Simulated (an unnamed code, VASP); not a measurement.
# Two plane-wave programs on CsBr

```
Cs Br
1.0
     0.00000    3.58693    3.58693
     3.58693    0.00000    3.58693
     3.58693    3.58693    0.00000
Cs Br
1 1
Direct
  0.00000 0.00000 0.00000
  0.50000 0.50000 0.50000
```

Change from the starting cell: volume scaled by 0.9405, PAW files.

Alike in both runs: task electric field gradients; functional PBEsol; k mesh 6 × 6 × 6; occupations fermi-dirac, width 0.02 eV; no spin polarisation.

|  | VASP | unnamed code |
| --- | --- | --- |
| version | VASP 6.6.1 | unnamed code |
| potentials or method | VASP PAW PBE potentials, release 64 (Cs_sv, Br) | PAW with the unnamed code's default frozen-core files, scalar-relativistic |
| plane-wave cutoff (eV) | 520 | 420 |
| valence electrons in the cell | 16 | 16 |

VASP gave:

```
gap on the k mesh at the Fermi level (eV)                      : 4.34
pressure (GPa)                                                 : 0.2
Vzz of the field gradient on the site that differs most (V/Å²) : 0.0
```

Task: What did the unnamed code give for the same quantities?

Result: gap on the k mesh at the Fermi level (eV): 4.36; pressure (GPa): 0.1; Vzz of the field gradient on the site that differs most (V/Å²): 0.0.

The unnamed code warned: «gradients_without_spin_orbit».

Caveats: the PAW data sets were made with another functional, which shifts forces and pressure a little (VASP); spin-orbit coupling is left out, which moves the levels of the heavy elements.
